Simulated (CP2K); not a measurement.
Runs of CP2K 2026.2 on HgS. It takes space group F-43m (No. 216, cubic). The conventional cell has a = 5.852 Å, b = 5.852 Å, c = 5.852 Å, α = 90.00°, β = 90.00°, γ = 90.00°. Around Hg (site symmetry -43m) lie 4 S at 2.53 Å. Around S (site symmetry -43m) lie 4 Hg at 2.53 Å. Measurements of this composition are mostly on another form, of space group No. 152.

```tsv
task	level	potentials or basis	EPS_DEFAULT	NGRIDS	points a segment of the path (NPOINTS)	bands added on the path	CUTOFF of the grids	gap on the mesh (eV)	pressure (GPa)
band structure	PBEsol	POTENTIAL_UZH Hg GTH-PBE-q12, S GTH-PBE-q6; TZVP-MOLOPT-PBE-GTH basis	1.0E-9	4	10	4	450 Ry	none	2.0
single point	PBEsol	POTENTIAL_UZH Hg GTH-PBE-q12, S GTH-PBE-q6; TZVP-MOLOPT-PBE-GTH basis	1.0E-10	5	-	-	450 Ry	none	2.0
band structure	LDA	GTH_POTENTIALS Hg GTH-PADE-q12, S GTH-PADE-q6; TZVP-MOLOPT-PBE-GTH basis	1.0E-9	4	10	4	450 Ry	none	-0.8
band structure	r2SCAN	POTENTIAL_UZH Hg GTH-SCAN-q12, S GTH-SCAN-q6; TZVP-MOLOPT-SCAN-GTH basis	1.0E-9	5	10	2	675 Ry	none	(a)
```

Alike in all rows: no spin polarisation; cell as given; k mesh 8 × 8 × 8; smearing fermi-dirac 0.05 eV.

Q: Fill in the values left out.

A: (a) 2.1.

Caveats: the basis of atomic orbitals isn't converged, which shifts pressures, moduli and gaps; spin-orbit coupling is left out, which moves the levels of the heavy elements (some runs); the potentials were made for another functional, which shifts forces and pressure (some runs).

A k mesh can miss the band edges, and the runs leave out spin-orbit coupling on Hg.

A gap of «none» marks a metal or a gap under the smearing width.

Wall times with 2 atoms in the input: PBEsol single point, 29 s; LDA band structure, 30 s; PBEsol band structure, 30 s; r2SCAN band structure, 75 s. They ran on one thread of Arm Neoverse V1 or Intel Xeon 6975P-C (Granite Rapids). Launch command of the longest: `OMP_NUM_THREADS=1 cp2k.psmp -i hgs_bands.inp -o hgs_bands.out`. This isn't a like-for-like benchmark. The hosts were shared with other jobs, which can slow a run.
